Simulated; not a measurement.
## RhO2: computed DOS

```cif
data_structure
_symmetry_space_group_name_H-M 'P4_2/mnm'
_symmetry_Int_Tables_number 136
_cell_length_a 4.4890
_cell_length_b 4.4890
_cell_length_c 3.0900
_cell_angle_alpha 90.000
_cell_angle_beta 90.000
_cell_angle_gamma 90.000
_cell_volume 62.27
loop_
_atom_site_label
_atom_site_type_symbol
_atom_site_symmetry_multiplicity
_atom_site_Wyckoff_symbol
_atom_site_fract_x
_atom_site_fract_y
_atom_site_fract_z
_atom_site_occupancy
Rh1 Rh 2 a 0.00000 0.00000 0.00000 1
O1 O 4 f 0.30700 0.30700 0.00000 1
```

The runs use the primitive cell with vectors (4.489, 0.000, 0.000), (0.000, 4.489, 0.000), (0.000, 0.000, 3.090) Å, to which the k mesh refers.

The geometry is COD entry 1538934, unchecked; take it as a test cell.

Level of theory: DFT, PBE, all-electron LAPW, scalar-relativistic.

Numerical set-up: a Γ-centred 6×6×9 k mesh, Fermi–Dirac smearing of 0.03 eV, basis error target 0.5 meV/atom, no spin polarisation.

Problem. Where is the centre of the filled Rh 4d states between -14 eV and the top of the filled states?

Solution. -3.73 eV from the Fermi level.

Problem. Tabulate the density of states.

Solution. States per eV and cell, averaged over 0.6 eV, from -8.8 to 4.8 eV, with energies (bin centres) from the Fermi level; empty bins are left out. The partial columns, the largest 4 alone, are projections on Löwdin-orthogonalised atomic shells (those that the program's projection atoms carry: the occupied ones and, for some elements, an empty d or f shell; other empty shells have no column), summed over atoms of an element. Weights on diffuse s and p shells depend on that basis and aren't pure angular character.
```json
{"E (eV)": "-8.6", "total": "0.37", "O 2p": "0.20", "Rh 4d": "0.15", "O 2s": "0.00", "Rh 5s": "0.01"}
{"E (eV)": "-8.0", "total": "1.82", "O 2p": "1.05", "Rh 4d": "0.69", "O 2s": "0.02", "Rh 5s": "0.05"}
{"E (eV)": "-7.4", "total": "5.22", "O 2p": "2.99", "Rh 4d": "2.08", "O 2s": "0.02", "Rh 5s": "0.10"}
{"E (eV)": "-6.8", "total": "6.09", "O 2p": "3.58", "Rh 4d": "2.36", "O 2s": "0.03", "Rh 5s": "0.07"}
{"E (eV)": "-6.2", "total": "2.26", "O 2p": "1.49", "Rh 4d": "0.63", "O 2s": "0.04", "Rh 5s": "0.07"}
{"E (eV)": "-5.6", "total": "3.50", "O 2p": "2.34", "Rh 4d": "0.97", "O 2s": "0.07", "Rh 5s": "0.08"}
{"E (eV)": "-5.0", "total": "4.47", "O 2p": "2.99", "Rh 4d": "1.29", "O 2s": "0.09", "Rh 5s": "0.05"}
{"E (eV)": "-4.4", "total": "5.68", "O 2p": "3.83", "Rh 4d": "1.70", "O 2s": "0.06", "Rh 5s": "0.03"}
{"E (eV)": "-3.8", "total": "4.06", "O 2p": "2.68", "Rh 4d": "1.30", "O 2s": "0.02", "Rh 5s": "0.02"}
{"E (eV)": "-3.2", "total": "3.41", "O 2p": "2.39", "Rh 4d": "0.94", "O 2s": "0.02", "Rh 5s": "0.02"}
{"E (eV)": "-2.6", "total": "2.96", "O 2p": "1.87", "Rh 4d": "1.04", "O 2s": "0.01", "Rh 5s": "0.01"}
{"E (eV)": "-2.0", "total": "4.48", "O 2p": "1.54", "Rh 4d": "2.85", "O 2s": "0.03", "Rh 5s": "0.02"}
{"E (eV)": "-1.4", "total": "7.03", "O 2p": "2.38", "Rh 4d": "4.49", "O 2s": "0.04", "Rh 5s": "0.06"}
{"E (eV)": "-0.8", "total": "2.68", "O 2p": "1.15", "Rh 4d": "1.47", "O 2s": "0.01", "Rh 5s": "0.01"}
{"E (eV)": "-0.2", "total": "3.42", "O 2p": "1.67", "Rh 4d": "1.68", "O 2s": "0.01", "Rh 5s": "0.02"}
{"E (eV)": "0.4", "total": "2.58", "O 2p": "1.22", "Rh 4d": "1.29", "O 2s": "0.02", "Rh 5s": "0.01"}
{"E (eV)": "1.0", "total": "1.35", "O 2p": "0.27", "Rh 4d": "0.87", "O 2s": "0.17", "Rh 5s": "0.01"}
{"E (eV)": "1.6", "total": "2.16", "O 2p": "0.63", "Rh 4d": "1.26", "O 2s": "0.22", "Rh 5s": "0.01"}
{"E (eV)": "2.2", "total": "1.93", "O 2p": "0.67", "Rh 4d": "1.05", "O 2s": "0.15", "Rh 5s": "0.02"}
{"E (eV)": "2.8", "total": "2.67", "O 2p": "1.12", "Rh 4d": "1.36", "O 2s": "0.12", "Rh 5s": "0.02"}
{"E (eV)": "3.4", "total": "3.35", "O 2p": "1.59", "Rh 4d": "1.63", "O 2s": "0.07", "Rh 5s": "0.01"}
{"E (eV)": "4.0", "total": "1.69", "O 2p": "0.84", "Rh 4d": "0.81", "O 2s": "0.02", "Rh 5s": "0.00"}
{"E (eV)": "4.6", "total": "0.17", "O 2p": "0.09", "Rh 4d": "0.08", "O 2s": "0.00", "Rh 5s": "0.00"}
```

Cost: the run behind this (6 atoms in its input) took 74 s (wall time) on 2 threads (processor not recorded). The program was a development build.
